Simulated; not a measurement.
The cell is a 4-atom cell of HgBr started from a crystallographic database; cell and atoms were relaxed with r2SCAN+rVV10. Space group I4/mmm (No. 139), tetragonal; a = 4.606 Å, c = 11.261 Å in the conventional setting, 29.86 Å³ an atom. Around Hg lie 1 Hg at 2.58 Å and 1 Br at 2.58 Å; around Br lie 1 Hg at 2.58 Å.

```
CELL_PARAMETERS angstrom
-2.30287 2.30287 5.63045
2.30287 -2.30287 5.63045
2.30287 2.30287 -5.63045
ATOMIC_POSITIONS crystal
Hg 0.11446 0.11446 0.00000
Hg 0.88554 0.88554 0.00000
Br 0.34400 0.34400 0.00000
Br 0.65600 0.65600 0.00000
```

4 runs of the program on this cell differ in the functional (and in the settings that go with it). Levels are in eV from each run's valence top; v1 is the last filled band, c1 the first empty one.

Run A, mean stress +1.5 GPa (compression positive):

| point | v4 | v3 | v2 | v1 | c1 | c2 |
| --- | --- | --- | --- | --- | --- | --- |
| Γ | -2.12 | -2.12 | -1.56 | -1.56 | 3.91 | 6.88 |
| X | -2.68 | -2.06 | -1.63 | -1.60 | 3.86 | 5.60 |
| P | -3.20 | -1.81 | -1.81 | -0.89 | 3.02 | 6.09 |
| N | -1.35 | -1.35 | -1.32 | -0.01 | 3.93 | 4.28 |
| M | -2.59 | -1.28 | -1.28 | -0.61 | 3.20 | 6.23 |
| S | -1.72 | -1.20 | -0.67 | -0.25 | 4.51 | 4.59 |

Run B, mean stress -2.3 GPa (compression positive):

| point | v4 | v3 | v2 | v1 | c1 | c2 |
| --- | --- | --- | --- | --- | --- | --- |
| Γ | -1.75 | -1.75 | -1.26 | -1.26 | 2.89 | 5.74 |
| X | -2.41 | -1.78 | -1.69 | -1.34 | 2.80 | 4.58 |
| P | -2.81 | -1.51 | -1.51 | -0.93 | 1.93 | 5.05 |
| N | -1.12 | -1.12 | -1.03 | -0.03 | 2.81 | 3.27 |
| M | -2.24 | -0.99 | -0.99 | -0.75 | 2.19 | 5.11 |
| S | -1.37 | -0.87 | -0.45 | -0.33 | 3.34 | 3.58 |

Run C, mean stress +1.4 GPa (compression positive):

| point | v4 | v3 | v2 | v1 | c1 | c2 |
| --- | --- | --- | --- | --- | --- | --- |
| Γ | -2.16 | -2.16 | -1.60 | -1.60 | 4.62 | 7.59 |
| X | -2.72 | -2.11 | -1.67 | -1.62 | 4.56 | 6.29 |
| P | -3.26 | -1.85 | -1.85 | -0.89 | 3.69 | 6.79 |
| N | -1.39 | -1.38 | -1.34 | -0.01 | 4.62 | 4.95 |
| M | -2.64 | -1.32 | -1.32 | -0.60 | 3.87 | 6.93 |
| S | -1.75 | -1.23 | -0.69 | -0.26 | 5.23 | 5.26 |

Run D, mean stress +2.5 GPa (compression positive):

| point | v4 | v3 | v2 | v1 | c1 | c2 |
| --- | --- | --- | --- | --- | --- | --- |
| Γ | -1.77 | -1.77 | -1.28 | -1.28 | 2.97 | 5.89 |
| X | -2.41 | -1.77 | -1.63 | -1.36 | 2.89 | 4.74 |
| P | -2.79 | -1.53 | -1.53 | -0.90 | 2.07 | 5.22 |
| N | -1.16 | -1.12 | -1.06 | -0.02 | 2.93 | 3.47 |
| M | -2.24 | -1.03 | -1.03 | -0.71 | 2.31 | 5.29 |
| S | -1.40 | -0.92 | -0.48 | -0.29 | 3.45 | 3.78 |

Q: Match the runs to LDA, PBE, HSE06, PBE0.

A: A is HSE06, B is LDA, C is PBE0, D is PBE. In order of the gap: LDA 1.70, PBE 1.85, HSE06 2.73, PBE0 3.40 eV.

No spin polarisation and no zero-point or thermal motion.

Spin-orbit coupling is left out; in compounds of Pb, Bi, Tl or Hg it can lower a gap by up to about 1 eV, split its edges or invert the bands.

The stress of a hybrid is loosely converged in these runs.

Cost: 6 timed runs behind this (inputs of 4 atoms) took 8.8 s to 7.3 min of wall time each (median 70 s), on 4 threads of Arm Neoverse N1. For example: LDA single point, 8.8 s; PBE band structure, 9 s; r2SCAN+rVV10 relaxation, 1.8 min; HSE06 single point, 7.1 min; PBE0 single point, 7.3 min. Launch command: `dft run input.yaml --threads 4 --pin off --max-ram 7372MiB --backend cpu --events-out ev --progress --plain --runs-dir out`. Each time covers all that its run computed. The hosts were shared with other jobs. The program was a development build.
